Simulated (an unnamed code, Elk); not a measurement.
# VRu: levels along high-symmetry lines

```
V Ru
1.0
     3.00000    0.00000    0.00000
     0.00000    3.00000    0.00000
     0.00000    0.00000    3.00000
V Ru
1 1
Direct
  0.50000 0.50000 0.50000
  0.00000 0.00000 0.00000
```

Atom numbers follow the list: V1, Ru2.

The cell is COD entry 1527980, as deposited and not checked against the literature; nothing was relaxed.

Runs of this kind can end on a higher state of the open shell or of the magnetic order, so this needn't be the ground state of the method.

Computed with DFT, PBE, all-electron APW+lo, Dirac cores, scalar-relativistic bands with second-variational spin-orbit coupling (Elk 11.2.3 with local patches).

Numerical set-up: a Γ-centred 10×10×10 k mesh, Fermi–Dirac smearing of 0.0272 eV, R·Kmax = 8 on the mean sphere radius, lmax = 10, spin-polarised from start moments V1 up, magnetisation along z, ending with a spin moment of 0.58 μB in the cell; the unnamed code's LAPW agrees with Elk's plain run of this crystal in finding no gap and within 0.2 μB a magnetic atom in the moment (where the two part, Elk's levels and gaps are left out); second-variational spin–orbit splittings of p shells run somewhat low.

Points in fractions of the reciprocal vectors of this cell: Γ (0, 0, 0), X (0, 0.5, 0), M (0.5, 0.5, 0), R (0.5, 0.5, 0.5). The path runs Γ–X–M–Γ–R–X–R–M. Energies are in eV from the Fermi level; (×n) counts levels within 4 meV of each other, which need not be degenerate by symmetry.

(1) Is there a gap?

(2) List the levels between -8 and 6 eV at the symmetry points.

Results:

(1) none: bands cross the Fermi level, a metal.

(2) 
Γ: -7.93, -5.71 (×2), -5.62 (×2), -2.22, -2.19, -2.16, -2.08, -1.98, -1.94, 0.53 (×2), 0.81 (×2), 1.99, 2.03, 2.07, 2.43, 2.48, 2.52
X: -5.08, -5.02, -4.00, -3.99, -3.93, -3.72, -2.33 (×2), -2.19 (×2), -1.97, -1.60, -0.91, -0.85, -0.62 (×2), -0.05 (×2), 0.41, 1.04, 1.70, 1.72, 2.26, 2.66
M: -5.87, -5.77, -5.48, -5.33, -3.86, -3.79, -3.71, -3.63, 0.19, 0.20 (×2), 0.47, 0.65, 0.74, 0.77, 0.85, 0.98, 1.07, 1.35, 1.80, 2.50, 2.55, 2.91, 2.95
R: -4.26 (×2), -4.26, -4.25, -4.16, -4.16, -2.42, -2.37, -2.29, -1.96, -1.91, -1.86, 0.29 (×2), 0.30 (×2), 1.40 (×2), 1.85 (×2)

Wall times with 2 atoms in the input: unnamed code, 77 s on one thread (processor not recorded). The times give a sense of scale. Some hosts were shared, so the times are rough. The unnamed code was a development build.
